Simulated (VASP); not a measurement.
# CsH (Fm-3m) in VASP: notebook

One crystal, CsH, is run at these levels: LDA, r2SCAN, TB-mBJ; tasks: band structure, equation of state.

Everything below comes from runs of VASP 6.6.1. Logs are shortened: lines on timing, memory, paths and dates and some standing lists are left out, and cuts for length are marked.

### 1 The structure

The structure is cubic, space group Fm-3m (No. 225). Conventional cell: a = 6.376 Å, b = 6.376 Å, c = 6.376 Å, α = 90.00°, β = 90.00°, γ = 90.00°. Cs (site symmetry m-3m) is surrounded by 6 H at 3.19 Å. Around H (site symmetry m-3m) lie 6 Cs at 3.19 Å.

### 2 Band structure, LDA, spin-orbit coupling, no magnetisation

File INCAR:

```
  ALGO = Fast
  EDIFF = 1E-7
  ENCUT = 520
  GGA_COMPAT = False
  ISIF = 2
  ISMEAR = 0
  KPAR = 2
  LASPH = True
  LCHARG = False
  LORBIT = 11
  LREAL = False
  LSORBIT = True
  LWAVE = False
  MAGMOM = 0 0 0 0 0 0
  NELM = 100
  PREC = Accurate
  SIGMA = 0.02
```

File KPOINTS:

```
k-points
0
Gamma
  6 6 6
```

File POSCAR:

```
CsH
1.0
    0.0000000000      3.1880000000      3.1880000000
    3.1880000000      0.0000000000      3.1880000000
    3.1880000000      3.1880000000      0.0000000000
Cs H
1 1
Direct
    0.0000000000      0.0000000000      0.0000000000
    0.5000000000      0.5000000000      0.5000000000
```

File KPOINTS_OPT:

```
path GXWKGLUWLK,UX
15
line-mode
reciprocal
 0.0000000000  0.0000000000  0.0000000000  G
 0.5000000000  0.0000000000  0.5000000000  X

 0.5000000000  0.0000000000  0.5000000000  X
 0.5000000000  0.2500000000  0.7500000000  W

 0.5000000000  0.2500000000  0.7500000000  W
 0.3750000000  0.3750000000  0.7500000000  K

 0.3750000000  0.3750000000  0.7500000000  K
 0.0000000000  0.0000000000  0.0000000000  G

 0.0000000000  0.0000000000  0.0000000000  G
 0.5000000000  0.5000000000  0.5000000000  L

 0.5000000000  0.5000000000  0.5000000000  L
 0.6250000000  0.2500000000  0.6250000000  U

 0.6250000000  0.2500000000  0.6250000000  U
 0.5000000000  0.2500000000  0.7500000000  W

 0.5000000000  0.2500000000  0.7500000000  W
 0.5000000000  0.5000000000  0.5000000000  L

 0.5000000000  0.5000000000  0.5000000000  L
 0.3750000000  0.3750000000  0.7500000000  K

 0.6250000000  0.2500000000  0.6250000000  U
 0.5000000000  0.0000000000  0.5000000000  X
```

Potentials or basis: VASP PAW LDA potentials, release 64 (Cs_sv, H).

The run is started by

```console
> cat potpaw_LDA.64/Cs_sv/POTCAR potpaw_LDA.64/H/POTCAR > POTCAR
> mpirun -np 2 vasp_ncl > vasp.out
```

OUTCAR:

```text
EDIFF = 1E-7
   ENCUT = 520
   ISIF = 2
   ISMEAR = 0
   LASPH = True
   LORBIT = 11
   LREAL = False
   LSORBIT = True
   NELM = 100
   PREC = Accurate

 ion  position               nearest neighbor table
   1  0.000  0.000  0.000-
   2  0.500  0.500  0.500-

  LATTYP: Found a face centered cubic cell.
 ALAT       =     6.3760000000

  Lattice vectors:

 A1 = (   0.0000000000,   3.1880000000,   3.1880000000)
 A2 = (   3.1880000000,   0.0000000000,   3.1880000000)
 A3 = (   3.1880000000,   3.1880000000,   0.0000000000)

Analysis of symmetry for initial positions (statically):
=====================================================================
 Subroutine PRICEL returns:
 Original cell was already a primitive cell.

 Routine SETGRP: Setting up the symmetry group for a
 face centered cubic supercell.

 Subroutine GETGRP returns: Found 48 space group operations
 (whereof 48 operations were pure point group operations)
 out of a pool of 48 trial point group operations.

The static configuration has the point symmetry O_h .

Analysis of symmetry for dynamics (positions and initial velocities):
=====================================================================
 Subroutine PRICEL returns:
 Original cell was already a primitive cell.

 Routine SETGRP: Setting up the symmetry group for a
 face centered cubic supercell.

 Subroutine GETGRP returns: Found 48 space group operations
 (whereof 48 operations were pure point group operations)
 out of a pool of 48 trial point group operations.

The dynamic configuration has the point symmetry O_h .

Analysis of structural, dynamic, and magnetic symmetry:
=====================================================================
 Subroutine PRICEL returns:
 Original cell was already a primitive cell.

 Routine SETGRP: Setting up the symmetry group for a
 face centered cubic supercell.

 Subroutine GETGRP returns: Found 48 space group operations
 (whereof 48 operations were pure point group operations)
 out of a pool of 48 trial point group operations.

The overall configuration has the point symmetry O_h .

 Subroutine INISYM returns: Found 48 space group operations
[... 491 lines left out ...]
  Total       -0.5036331     -0.5036331     -0.5036331     -0.0000000      0.0000000      0.0000000
  in kB      -12.4520227    -12.4520227    -12.4520227     -0.0000000      0.0000000      0.0000000
  external PRESSURE =     -12.4520227 kB  Pullay stress =       0.0000000 kB

 VOLUME and BASIS-vectors are now :
 -----------------------------------------------------------------------------
  energy-cutoff  :      520.00
  volume of cell :       64.80
      direct lattice vectors                 reciprocal lattice vectors
     0.000000000  3.188000000  3.188000000    -0.156838143  0.156838143  0.156838143
     3.188000000  0.000000000  3.188000000     0.156838143 -0.156838143  0.156838143
     3.188000000  3.188000000  0.000000000     0.156838143  0.156838143 -0.156838143

 POSITION                                       TOTAL-FORCE (eV/Angst)
 -----------------------------------------------------------------------------------
      0.00000      0.00000      0.00000         0.000000     -0.000000      0.000000
      3.18800      3.18800      3.18800        -0.000000      0.000000     -0.000000
 -----------------------------------------------------------------------------------
    total drift:                               -0.000000      0.000000      0.000000

  FREE ENERGIE OF THE ION-ELECTRON SYSTEM (eV)
  ---------------------------------------------------
  free  energy   TOTEN  =        -5.0406206680 eV

  energy  without entropy=       -5.0406206680  energy(sigma->0) =       -5.04062067

 Spin-Orbit-Coupling matrix elements

 Ion:    1  E_soc:     -0.2981400
 l=   1
     0.0000000    -0.0496843    -0.0496843
    -0.0496843     0.0000000    -0.0496843
    -0.0496843    -0.0496843     0.0000000
 l=   2
     0.0000000    -0.0000003     0.0000000    -0.0000003    -0.0000054
    -0.0000003     0.0000000    -0.0000040    -0.0000003    -0.0000013
     0.0000000    -0.0000040     0.0000000    -0.0000040     0.0000000
    -0.0000003    -0.0000003    -0.0000040     0.0000000    -0.0000013
    -0.0000054    -0.0000013     0.0000000    -0.0000013     0.0000000
 l=   3
     0.0000000     0.0000000     0.0000000     0.0000000     0.0000000     0.0000000     0.0000000
     0.0000000     0.0000000     0.0000000     0.0000000     0.0000000     0.0000000     0.0000000
     0.0000000     0.0000000     0.0000000     0.0000000     0.0000000     0.0000000     0.0000000
     0.0000000     0.0000000     0.0000000     0.0000000     0.0000000     0.0000000     0.0000000
     0.0000000     0.0000000     0.0000000     0.0000000     0.0000000     0.0000000     0.0000000
     0.0000000     0.0000000     0.0000000     0.0000000     0.0000000     0.0000000     0.0000000
     0.0000000     0.0000000     0.0000000     0.0000000     0.0000000     0.0000000     0.0000000

 Ion:    2  E_soc:     -0.0000000
 l=   1
     0.0000000    -0.0000000    -0.0000000
    -0.0000000     0.0000000    -0.0000000
    -0.0000000    -0.0000000     0.0000000
 l=   2
     0.0000000     0.0000000     0.0000000     0.0000000     0.0000000
     0.0000000     0.0000000     0.0000000     0.0000000     0.0000000
     0.0000000     0.0000000     0.0000000     0.0000000     0.0000000
     0.0000000     0.0000000     0.0000000     0.0000000     0.0000000
     0.0000000     0.0000000     0.0000000     0.0000000     0.0000000
 l=   3
     0.0000000     0.0000000     0.0000000     0.0000000     0.0000000     0.0000000     0.0000000
     0.0000000     0.0000000     0.0000000     0.0000000     0.0000000     0.0000000     0.0000000
     0.0000000     0.0000000     0.0000000     0.0000000     0.0000000     0.0000000     0.0000000
     0.0000000     0.0000000     0.0000000     0.0000000     0.0000000     0.0000000     0.0000000
     0.0000000     0.0000000     0.0000000     0.0000000     0.0000000     0.0000000     0.0000000
     0.0000000     0.0000000     0.0000000     0.0000000     0.0000000     0.0000000     0.0000000
     0.0000000     0.0000000     0.0000000     0.0000000     0.0000000     0.0000000     0.0000000

 total charge

# of ion       s       p       d       tot
------------------------------------------
    1        1.835   4.670   0.037   6.543
    2        0.463   0.000   0.000   0.463
--------------------------------------------------
tot          2.298   4.670   0.037   7.006

 magnetization (x)

# of ion       s       p       d       tot
------------------------------------------
    1        0.000   0.000   0.000   0.000
    2       -0.000   0.000   0.000  -0.000
--------------------------------------------------
tot          0.000   0.000   0.000   0.000

 magnetization (y)

# of ion       s       p       d       tot
------------------------------------------
    1        0.000   0.000  -0.000   0.000
    2       -0.000   0.000   0.000  -0.000
--------------------------------------------------
tot          0.000   0.000  -0.000  -0.000

 magnetization (z)

# of ion       s       p       d       tot
------------------------------------------
    1       -0.000   0.000   0.000  -0.000
    2       -0.000   0.000   0.000  -0.000
--------------------------------------------------
tot         -0.000   0.000   0.000  -0.000
```

OSZICAR:

```text
N       E                     dE             d eps       ncg     rms          rms(c)
DAV:   1     0.533637585664E+02    0.53364E+02   -0.39451E+03   576   0.908E+02
DAV:   2    -0.540216835804E+00   -0.53904E+02   -0.51219E+02   742   0.153E+02
DAV:   3    -0.576899327220E+01   -0.52288E+01   -0.52168E+01   676   0.527E+01
DAV:   4    -0.582908825912E+01   -0.60095E-01   -0.60085E-01   794   0.655E+00
DAV:   5    -0.582943314978E+01   -0.34489E-03   -0.34485E-03   694   0.477E-01    0.352E+00
RMM:   6    -0.517554922548E+01    0.65388E+00   -0.50365E-01   582   0.258E+00    0.150E+00
RMM:   7    -0.504090389448E+01    0.13465E+00   -0.65426E-01   683   0.272E+00    0.731E-01
RMM:   8    -0.504140951303E+01   -0.50562E-03   -0.34088E-02   686   0.915E-01    0.476E-01
RMM:   9    -0.504323906908E+01   -0.18296E-02   -0.26981E-03   749   0.423E-01    0.246E-01
RMM:  10    -0.504059610779E+01    0.26430E-02   -0.40951E-03   702   0.226E-01    0.678E-02
[... 77 further cycles ...]
DAV:   7    -0.150751860986E+04   -0.62558E-06      760
DAV:   8    -0.150751860987E+04   -0.71200E-08      616
       N       E                     dE             ncg
DAV:   1     0.283022129750E+04   -0.21236E+04      216
DAV:   2     0.252529618928E+04   -0.30493E+03      270
DAV:   3     0.249669613215E+04   -0.28600E+02      278
DAV:   4     0.249638780383E+04   -0.30833E+00      320
DAV:   5     0.249638568262E+04   -0.21212E-02      314
DAV:   6     0.249638566250E+04   -0.20125E-04      336
DAV:   7     0.249638566227E+04   -0.22747E-06      316
DAV:   8     0.249638566227E+04   -0.27121E-08      288
```

stdout:

```text
POSCAR found type information on POSCAR CsH
 POSCAR found :  2 types and       2 ions
 scaLAPACK will be used
 LDA part: xc-table for (Slater(with rela. corr.)+CA(PZ))
 , standard interpolation
 POSCAR, INCAR and KPOINTS ok, starting setup
 FFT: planning ... GRIDC
 FFT: planning ... GRID_SOFT
 FFT: planning ... GRID
 WAVECAR not read
 entering main loop
 Start KPOINTS_OPT (optional k-point list driver)
k-point batch [1-16\150]
k-point batch [17-32\150]
k-point batch [33-48\150]
k-point batch [49-64\150]
k-point batch [65-80\150]
k-point batch [81-96\150]
k-point batch [97-112\150]
k-point batch [113-128\150]
k-point batch [129-144\150]
k-point batch [145-150\150]
```

Run time: 90 s. Hardware: 2 MPI ranks of AMD EPYC 9R45 (Zen 5), shared host; peak memory 0.31 GiB.

Results:

* Free energy: -5.0406 eV
* Pressure: -1.2 GPa
* Valence electrons inside the program's atomic spheres: Cs 6.54; H 0.46

### 3 Band structure, r2SCAN, spin-orbit coupling, no magnetisation

Changes to INCAR since step 2:

```diff
@@ -1,2 +1,2 @@
-  ALGO = Fast
+  ALGO = Normal
   EDIFF = 1E-7
@@ -9,2 +9,4 @@
   LCHARG = False
+  LMIXTAU = True
+  LNONCOLLINEAR = True
   LORBIT = 11
@@ -14,2 +16,3 @@
   MAGMOM = 0 0 0 0 0 0
+  METAGGA = R2SCAN
   NELM = 100
```

KPOINTS is that of step 2.

POSCAR is that of step 2.

KPOINTS_OPT is that of step 2.

Potentials or basis: VASP PAW PBE potentials, release 64 (Cs_sv, H).

The run is started by

```console
> cat potpaw_PBE.64/Cs_sv/POTCAR potpaw_PBE.64/H/POTCAR > POTCAR
> mpirun -np 2 vasp_ncl > vasp.out
```

Run time: 8.8 min. Hardware: 2 MPI ranks of AMD EPYC 9R45 (Zen 5), shared host; peak memory 0.46 GiB.

Results (log left out):

| Property | Result |
| --- | --- |
| Free energy | -29.1427 eV |
| Pressure | 0.0 GPa |
| Valence electrons inside the program's atomic spheres | Cs 6.59; H 0.49 |

Caveat: the PAW data sets were made with another functional, which shifts forces and pressure a little.

(Continued in part 2 of 2.)
